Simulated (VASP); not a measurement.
Runs of VASP 6.6.1 on ThSb. It takes space group Fm-3m (No. 225, cubic). Conventional cell: a = 6.318 Å, b = 6.318 Å, c = 6.318 Å, α = 90.00°, β = 90.00°, γ = 90.00°. Around Th (site symmetry m-3m) lie 6 Sb at 3.16 Å. Around Sb (site symmetry m-3m) lie 6 Th at 3.16 Å. 

```tsv
task	level	potentials or basis	cell	k mesh	cutoff (eV)	smearing	grid for exact exchange (PRECFOCK)	exchange at q = 0	other keys	mesh quality	gap on the mesh (eV)	pressure (GPa)
band structure	SCAN+D3	VASP PAW PBE potentials, release 64 (Th, Sb)	cell strained at random at fixed volume	7 × 7 × 7	520	gaussian 0.05 eV	-	-	-	not flagged	-	-0.1
single point	LDA	VASP PAW LDA potentials, release 64 (Th, Sb)	as given	7 × 7 × 7	520	gaussian 0.02 eV	-	-	-	not flagged	none	-2.2
single point	r2SCANh+D3(BJ)	VASP PAW PBE potentials, release 64 (Th, Sb)	as given	4 × 4 × 4	500	gaussian 0.01 eV	Fast	truncated	-	coarse	none	-0.3
electron localisation function	vdW-DF	VASP PAW PBE potentials, release 64 (Th, Sb)	volume scaled by 1.15	7 × 7 × 7	450	fermi-dirac 0.02 eV	-	-	ENCUT = 450	not flagged	none	-4.7
core levels	r2SCAN+rVV10	VASP PAW PBE potentials, release 64 (Th, Sb)	as given	7 × 7 × 7	500	gaussian 0.1 eV	-	-	PREC = High	not flagged	none	(a)
```

Alike in all rows: no spin polarisation.

Q: Fill in the values left out.

A: (a) 1.7.

Caveats: some runs use coarse meshes; spin-orbit coupling is left out, which moves the levels of the heavy elements; the PAW data sets were made with another functional, which shifts forces and pressure a little (some runs); pairwise dispersion overbinds metals, which lowers pressure and volume (some runs).

A k mesh can miss the band edges, and the runs leave out spin-orbit coupling on Sb, Th.

A gap of «none» marks a metal or a gap under the smearing width.

Run times: 5 timed runs behind this (inputs of 2 atoms) needed 22 s to 11 min of wall time each (median 88 s), on one MPI rank of Intel Xeon 6975P-C (Granite Rapids). Among them: LDA single point, 22 s; r2SCANh+D3(BJ) single point, 2.1 min; SCAN+D3 band structure, 11 min. Launch command of the longest: `mpirun -np 1 vasp_std > vasp.out`. The times give a sense of scale, and aren't a controlled comparison. The hosts were shared, so the times are rough.
